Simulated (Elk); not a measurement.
## In in Elk: convergence with swidth ev

Crystal: In.

```
In
1.0
    -1.62547    1.62547    2.47370
     1.62547   -1.62547    2.47370
     1.62547    1.62547   -2.47370
In
1
Cartesian
  0.0000 0.0000 0.0000
```

* Program: Elk 11.2.3 (patched build)
* Task: convergence study
* Functional: PBE
* Potentials or basis: APW+lo
* rgkmax: 8
* k mesh: 11 × 11 × 11
* Occupations: fermi-dirac, width 0.3 eV
* Spin: no spin polarisation

These are the settings of the first run; the series varies swidth ev, with any setting tied to it.

Hardware: 4 threads of Arm Neoverse V2, on a shared host.

```tsv
swidth ev	energy less the tightest run, at zero smearing (meV/atom)	SCF cycles	CPU time (s)	peak memory (GiB)
0.3 eV	-0.77	16	26	0.09
0.2 eV	-0.20	16	25	0.1
0.15 eV	0.07	16	24	0.09
0.1 eV	0.15	16	24	0.09
0.05 eV	0.08	16	24	0.09
0.025 eV	0.03	16	23	0.09
0.01 eV	0.00	16	23	0.09
```

Against the tightest run, the energy stays within 1 meV/atom from 0.3 eV on. Narrower smearing needs a denser k mesh, so at a fixed mesh the narrowest width isn't the most accurate. The tightest run that finished is the yardstick and may itself not be fully converged.

Caveat, for the tightest run too: some core charge leaks from the spheres.
